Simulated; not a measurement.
# Property card for TlBiTe2

Method: DFT PBE, scalar-relativistic, plane waves, PAW.

Plane waves to 420 eV, a k mesh through Γ of 12×12×12 on the computed 4-atom cell and Gaussian smearing (0.02 eV); no spin polarisation.

The structure is relaxed at this level of theory with its symmetry kept. Whether it is the stable form of this composition wasn't checked.

```cif
data_structure
_symmetry_space_group_name_H-M 'R-3m:H'
_symmetry_Int_Tables_number 166
_cell_length_a 4.5841
_cell_length_b 4.5841
_cell_length_c 23.9531
_cell_angle_alpha 90.000
_cell_angle_beta 90.000
_cell_angle_gamma 120.000
_cell_volume 435.91
loop_
_atom_site_label
_atom_site_type_symbol
_atom_site_symmetry_multiplicity
_atom_site_Wyckoff_symbol
_atom_site_fract_x
_atom_site_fract_y
_atom_site_fract_z
_atom_site_occupancy
Tl1 Tl 3 a 0.00000 0.00000 0.00000 1
Bi1 Bi 3 b 0.66667 0.33333 0.83333 1
Te1 Te 6 c 0.00000 0.00000 0.75935 1
```

```json
{
  "Space group": "R-3m (No. 166)",
  "Volume per atom": "36.33 Å³",
  "Formation energy from the elements' standard states (uncorrected)": "-0.313 eV/atom",
  "Kohn–Sham band gap": "0.47 eV",
  "Löwdin character of the top 1 eV of the valence band": "Te 5p 81 %",
  "Löwdin character of the lowest 1 eV of the conduction band": "Bi 6p 41 %, Tl 6p 29 %, Te 5p 17 %, Te 5s 9 %",
  "Bader charges (e)": "Tl (1 in the cell) 0.43, Bi (1 in the cell) 0.76, Te (2 in the cell) -0.59"
}
```

Spin-orbit coupling is left out, which matters for the bands of heavy elements.

Run times: 4 timed runs behind this (inputs of 2 to 4 atoms) needed 9.3 s to 2.5 min of wall time each, on one thread of Intel Xeon Platinum 8259CL (Skylake/Cascade Lake), where recorded. Of these: PBE single point, 2.5 min. Launch command of the longest: `dft run input.yaml --threads 1 --pin off --max-ram 2560MiB --backend cpu --events-out ev --progress --plain --runs-dir out`. Some hosts were shared, so the times are rough. The program was a development build.
